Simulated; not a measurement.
**Relaxation: HfRh3**

The command:

```bash
dft run input.yaml --threads 1 --pin off --max-ram 2560MiB --backend cpu --events-out ev --progress --plain --runs-dir out
```

Input:

```yaml
crystal:
  lattice:
    - [3.885474, 0.0, 0.0]
    - [0.0, 3.885474, 0.0]
    - [0.0, 0.0, 3.885474]
  atoms:
    - { symbol: Rh, position: [0.0, 0.5, 0.5] }
    - { symbol: Rh, position: [0.5, 0.0, 0.5] }
    - { symbol: Rh, position: [0.5, 0.5, 0.0] }
    - { symbol: Hf, position: [0.0, 0.0, 0.0] }
  symmetry: { tolerance: 0.0003 }
kpoints:
  mp_grid: { grid: [5, 5, 5], shift: [0, 0, 0] }
magnetization:
  spin_polarized: false
scf:
  occupations: { method: tetrahedron_uncorrected }
  lower_state_search: light
hamiltonian:
  pseudopotentials: { kind: paw }
  xc: r2scan
basis:
  ecutwfc: 500
output:
  forces: true
  stress: true
  eigenvalues: true
  write_density: true
  write_potential: true
  elf: true
  volumetric_format: npy
relax:
  max_steps: 40
  cell: {}
```

Origin of the cell: a database entry, scaled a little.

Output (shortened):

```
Warning: relax: with tetrahedron occupations the Hellmann–Feynman forces and the energy need not agree along the walk (scf.occupations.method in the input reference, under Limitations); prefe […]
band count auto-derived: 48 (N_el = 77.0; filled up to band 39; 47 by the electrons, moments and atoms)
Pseudopotentials: kind: paw
Pseudopotential: Rh, paw, valence charge 17, recommended cutoff 500 eV (meta_gga), Rh.paw
Pseudopotential: Hf, paw, valence charge 26, recommended cutoff 500 eV (meta_gga), Hf.paw
Functional definition: r2SCAN
  exchange = r2scan_x(k0 = k0, k1 = k1, a1 = a1)
  correlation = r2scan_c
Crystal: 4 atoms, lattice volume = 58.659 Å³
Basis set: ecut = 500 eV, 1503 PW (Γ), exchange–correlation on 120×120×120 points (64 copies of the dense FFT grid, shifted against one another)
Bands: 48, of which v1, the nominal top of the filled ones, is band 39 counted from 1 (38 counted from 0)
[… 9 lines left out …]
Initial density: superposition of atomic densities (neutral atoms: chi_scale 0, normalization atom), corrected by the library's trained network
Functional: x = r2scan, c = r2scan; τ floored in thin density (d = 2e-4 eV/Å³)
SCF iter   1: F=—  HF=-34981.761326 eV  Δρ=1.23e-2  dr2=2.67e-2  dr2_τ=6.68e-2
SCF iter   2: F=—  HF=-34981.809820 eV  Δρ=7.47e-3  dr2=2.59e-2  dr2_τ=1.28e-3  defer=17
SCF iter   3: F=—  HF=-34981.806789 eV  Δρ=4.58e-3  dr2=6.29e-3  dr2_τ=7.41e-4  defer=17
SCF iter   4: F=—  HF=-34981.806859 eV  Δρ=9.04e-4  dr2=4.36e-4  dr2_τ=3.17e-5  defer=17
SCF iter   5: F=—  HF=-34981.806871 eV  Δρ=1.99e-4  dr2=2.95e-5  dr2_τ=2.32e-6  defer=17
SCF iter   6: F=—  HF=-34981.806885 eV  Δρ=8.65e-5  dr2=8.59e-6  dr2_τ=5.65e-7  defer=17
SCF iter   7: F=—  HF=-34981.806884 eV  Δρ=2.92e-5  dr2=5.00e-7  dr2_τ=5.75e-8  defer=17
SCF iter   8: F=-34981.806884 eV  HF=-34981.806884 eV  Δρ=1.03e-5  dr2=7.91e-8  dr2_τ=9.06e-9
relax step   1: F+E_penalty+E_count = -34981.806884 eV  Δ(F+E_penalty+E_count) = +0.000e0 eV  max|allowed force component| = 0.0 eV/Å  Δτ_max = 0.0000 Å  P = +6.677 GPa  Ω = 58.659 Å³  (8 SCF […]
relax step   2: F+E_penalty+E_count = -34981.783250 eV  Δ(F+E_penalty+E_count) = +2.363e-2 eV  max|allowed force component| = 0.0 eV/Å  Δτ_max = 0.0000 Å  P = -7.783 GPa  Ω = 62.396 Å³  energ […]
relax step   3: F+E_penalty+E_count = -34981.838161 eV  Δ(F+E_penalty+E_count) = -3.128e-2 eV  max|allowed force component| = 0.0 eV/Å  Δτ_max = 0.0000 Å  P = -0.415 GPa  Ω = 60.327 Å³  energ […]
relax step   4: F+E_penalty+E_count = -34981.838318 eV  Δ(F+E_penalty+E_count) = -1.572e-4 eV  max|allowed force component| = 0.0 eV/Å  Δτ_max = 0.0000 Å  P = -0.021 GPa  Ω = 60.227 Å³  energ […]
relax step   5: F+E_penalty+E_count = -34981.838571 eV  Δ(F+E_penalty+E_count) = -2.525e-4 eV  max|allowed force component| = 0.0 eV/Å  Δτ_max = 0.0000 Å  P = -0.012 GPa  Ω = 60.227 Å³  stress off target by 1.21e-2 GPa […]
SCF 5 converged in 9 iterations: F = -34981.838571 eV  dr2 = 2.65e-11
basis re-selected at this cell: Δ(F+E_penalty+E_count) = -2.525e-4 eV, ΔP = +0.009 GPa vs the last step (what re-selecting the basis moved, of the pressure what is left beyond the Pulay corre […]
SCF converged after 9 iterations
Free energy (F): -34981.838571 eV
Harris-Foulkes:  -34981.838571 eV  (|F-HF|=2.18e-11)
Internal energy: -34981.832614 eV  (E = F + TS)
E sigma→0 (E₀):  -34981.838571 eV
Entropy (-TS):   -0.005957 eV (-1.489 meV/atom)
Fermi energy:    22.189762 eV
--- Per-component energies (eV) ---
  E_band       = -191.710728
  E_kinetic    = 2147.638068
  E_local      = -9430.225941  (includes V_loc(G=0)·N_el)
  E_nonlocal   = -181.579456
  E_hartree    = 3919.706308
  E_xc         = -936.192031
  E_vxc        = -1239.935527  (∫ρ·V_xc dr)
  E_paw        = -17766.171923  (= ΣΔE_a)
  E_vpaw       = 594.047651  (= ΣTr[D̂ρ^β])
  E_aug_tail   = 0.001747  (compensation charges beyond the density's cutoff)
  E_vtau       = 78.930323  (kinetic-family band-sum trace: ∫τ·v_τ [+ j·A + Jᵃ·Aᵃ] dr)
  E_ewald      = -12734.221030
  E_core_change = -0.788356  (= ΣΔE_core)
  E_smearing   = -0.005957  (= −TS)
  Σ components = -34981.838571   (vs F -34981.838571, Δ=0.00e0)
--- Forces (eV/Å), atoms counted from 1 ---
  atom   1  Rh     0.000000     0.000000    -0.000000
  atom   2  Rh    -0.000000    -0.000000     0.000000
  atom   3  Rh    -0.000000     0.000000    -0.000000
  atom   4  Hf     0.000000    -0.000000    -0.000000
  max |Σ_I F_I| component: 0.0 eV/Å
--- Stress (GPa, compression-positive) ---
       -0.012139      -0.000000       0.000000
       -0.000000      -0.012139      -0.000000
        0.000000      -0.000000      -0.012139
  P = ⅓ Tr σ = -0.0121 GPa (-0.121 kbar)
--- Relaxed structure (4 steps of the walk, 3 accepted, 1 SCFs on fresh bases) ---
  F+E_penalty+E_count = -34981.838571 eV   max|allowed force component| = 0.0 eV/Å   (the final SCF, on the basis selected at the relaxed cell)
  cell:  # Å, volume = 60.2270 Å³
    - [3.919798, 0.0, 0.0]
    - [0.0, 3.919798, 0.0]
    - [0.0, 0.0, 3.919798]
  atoms:
    - { symbol: Rh, position: [0.0, 0.500000, 0.500000] }
    - { symbol: Rh, position: [0.500000, 0.0, 0.500000] }
    - { symbol: Rh, position: [0.500000, 0.500000, 0.0] }
    - { symbol: Hf, position: [0.0, 0.0, 0.0] }
```

Caveats: forces and stress under tetrahedra may miss the slope of the energy; no moments, though an odd count or open d shells may carry them; no spin-orbit coupling, though heavy elements are present; the k mesh is coarse if the cell is a metal; the relaxation held the start's symmetry, so the end may be a saddle point.

The run took 25 s on 1 thread of Intel(R) Xeon(R) Platinum 8259CL CPU @ 2.50GHz (Skylake/Cascade Lake) (shared host), peak memory 0.61 GiB, from the program's own first density.
